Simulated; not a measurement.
**Sensitivity of the gradients in B5H9 to the input**

Cell: a computed structure from the Materials Project (it need not be an observed phase), taken as it stands.

```cif
data_B5H9
_symmetry_space_group_name_H-M 'I4mm'
_symmetry_Int_Tables_number 107
_cell_length_a 7.2459
_cell_length_b 7.2459
_cell_length_c 5.3101
_cell_angle_alpha 90.000
_cell_angle_beta 90.000
_cell_angle_gamma 90.000
loop_
_atom_site_label
_atom_site_type_symbol
_atom_site_symmetry_multiplicity
_atom_site_Wyckoff_symbol
_atom_site_fract_x
_atom_site_fract_y
_atom_site_fract_z
B1 B 2 a 0.0000 0.0000 0.7696
B2 B 8 d 0.0000 0.8256 0.9811
H6 H 2 a 0.0000 0.0000 0.5469
H7 H 8 d 0.0000 0.6635 0.9553
H11 H 8 c 0.8686 0.8686 0.1502
```

One atom of each set is listed; the run and its k-mesh use a cell of 14 atoms with edges of 5.77, 5.77, 5.77 Å.

Reference run. The numbers come from a DFT calculation (PBE, plane waves and PAW (field gradients read without the response of the frozen cores, which leaves them typically 4 to 6 % off), scalar-relativistic, 420 eV cutoff, Γ-centred 7×7×7 k-points, Fermi–Dirac smearing 0.05 eV).

Q: The input is changed as follows: `magnetization`: not typed → {spin_polarized: true}; `scf.occupations.method`: fermi_dirac → methfessel_paxton. What happens to V_zz (10²¹ V/m²) and η?

A: 

```csv
site,V_zz reference,η reference,V_zz changed,η changed
B1,-0.47,0.00,-0.47,0.00
B2,-1.98,0.52,-1.98,0.52
H6,2.18,0.00,2.18,0.00
H7,2.07,0.05,2.07,0.05
H11,-0.97,0.04,-0.97,0.04
```

All printed values agree. The gap of 5.7 eV is far wider than the smearing, so the levels stay full or empty whatever the smearing's form; with a small gap this would fail. SCF iterations: 7 and 15. New warnings: seeded moment not kept, stability check not made.

Of two timed runs behind this (inputs of 14 atoms), the shorter took 5.6 s of wall time and the longer 18 s, on one thread of AMD EPYC 9R45 (Zen 5). Launch command: `dft run input.yaml --threads 1 --pin off --max-ram 3072MiB --backend cpu --events-out ev --progress --plain --runs-dir out`. The hosts were shared with other jobs. The program was a development build.
